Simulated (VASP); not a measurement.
# SrFeO3 under changes of volume

One of the cells (10.823 Å³/atom); the others are scaled copies at fixed shape and fractional positions:

```
CELL_PARAMETERS angstrom
3.78248 0.00000 0.00000
0.00000 3.78248 0.00000
0.00000 0.00000 3.78248
ATOMIC_POSITIONS crystal
Sr 0.00000 0.00000 0.00000
Fe 0.50000 0.50000 0.50000
O 0.50000 0.50000 0.00000
O 0.50000 0.00000 0.50000
O 0.00000 0.50000 0.50000
```

The cell is a database's computed one.

| Item | Value |
| --- | --- |
| Program | VASP 6.6.1 |
| Functional | PBEsol |
| Potentials or basis | VASP PAW PBE potentials, release 64 (Sr_sv, Fe, O) |
| Cutoff | 520 eV |
| k mesh | 6 × 6 × 6 |
| Occupations | fermi-dirac, width 0.05 eV |
| Spin | collinear spin, ferromagnetic start |
| Starting moments | [0.0, 3.0, 0.0, 0.0, 0.0] μB |

```tsv
volume (Å³/atom)	energy over the lowest point (meV/atom)	pressure (GPa)	moment (μB per cell)
10.390	9.89	7.6	2.92
10.607	2.38	3.5	2.97
10.823	0.00	0.1	3.08
11.040	1.63	-2.7	3.23
11.256	?	?	?
```

**Question.** What does the run at 11.256 Å³/atom give?

**Answer.** Energy over the lowest point 6.64 meV/atom; pressure -5.3 GPa; moment 3.37 μB per cell.

Worked out: A Birch-Murnaghan fit of order 2 (a polynomial in V^(-2/3)) to the other rows has its minimum at 10.84 Å³/atom with B0 = V·E''(V) = 159 GPa. It gives 7.33 meV/atom at 11.256 Å³/atom, against the run's 6.64, and -dE/dV = -5.6 GPa, against -5.3. A parabola through the other rows of the moment, of slope 1.06 μB per Å³/atom there, extrapolates to 3.43 μB, against the run's 3.37.

Energies are extrapolated to zero smearing.

Caveats: the PAW data sets were made with another functional, which shifts forces and pressure a little; a cell with one magnetic atom can't hold antiferromagnetic order, which such compounds often take.

Time and hardware: 5 timed runs behind this (PBEsol equation of state; inputs of 5 atoms) took 24 to 30 s of wall time each (median 24 s), on 2 MPI ranks of Intel Xeon 6975P-C (Granite Rapids). Launch command: `mpirun -np 2 vasp_std > vasp.out`. The hosts were shared, so the times are rough.
